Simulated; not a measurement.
Space group Pm-3m (No. 221). a = 3.353 Å, b = 3.353 Å, c = 3.353 Å, α = 90.00°, β = 90.00°, γ = 90.00°
```json
{"atom": "Cd", "site": "1b", "symmetry": "m-3m", "x": "0.5000", "y": "0.5000", "z": "0.5000"}
{"atom": "Au", "site": "1a", "symmetry": "m-3m", "x": "0.0000", "y": "0.0000", "z": "0.0000"}
```

Equation of state of this CdAu structure (not necessarily the ground state), with shape and atoms relaxed at each volume where symmetry leaves them free. It has no gap at any of these volumes. These are results of an electronic-structure code, DFT r2SCAN, scalar-relativistic, plane waves, PAW, not measurements.

Cutoff 500 eV; k points 12×12×12 on the computed 2-atom cell (Γ-centred); Gaussian smearing, width 0.10 eV; no spin polarisation.

```json
{"V (Å³/atom)": "16.580", "E − E(largest V) (meV/atom)": "67.51", "P (GPa)": "19.27"}
{"V (Å³/atom)": "17.145", "E − E(largest V) (meV/atom)": "11.17", "P (GPa)": "12.90"}
{"V (Å³/atom)": "17.711", "E − E(largest V) (meV/atom)": "-24.76", "P (GPa)": "7.69"}
{"V (Å³/atom)": "18.276", "E − E(largest V) (meV/atom)": "-43.98", "P (GPa)": "3.43"}
{"V (Å³/atom)": "18.841", "E − E(largest V) (meV/atom)": "-49.65", "P (GPa)": "-0.03"}
{"V (Å³/atom)": "19.406", "E − E(largest V) (meV/atom)": "-44.39", "P (GPa)": "-2.85"}
{"V (Å³/atom)": "19.971", "E − E(largest V) (meV/atom)": "-30.17", "P (GPa)": "-5.16"}
{"V (Å³/atom)": "20.725", "E − E(largest V) (meV/atom)": "0.00", "P (GPa)": "-7.58"}
```

Problem. Fit a third-order Birch–Murnaghan equation to E(V).

Solution. V0 = 18.83 Å³/atom, B0 = 104 GPa, B0' = 5.9.

Spin-orbit coupling is left out, which matters for the bands of heavy elements.

Wall times with 2 atoms in the input, where recorded: r2SCAN single point (7 runs), 6.5 to 11 s each; r2SCAN cell relaxation, 39 s. They ran on one thread of Arm Neoverse V2. Launch command: `dft run input.yaml --threads 1 --pin off --max-ram 2560MiB --backend cpu --events-out ev --progress --plain --runs-dir out`. The times give a sense of scale, and aren't a controlled comparison. The hosts were shared with other jobs. The program was a development build.
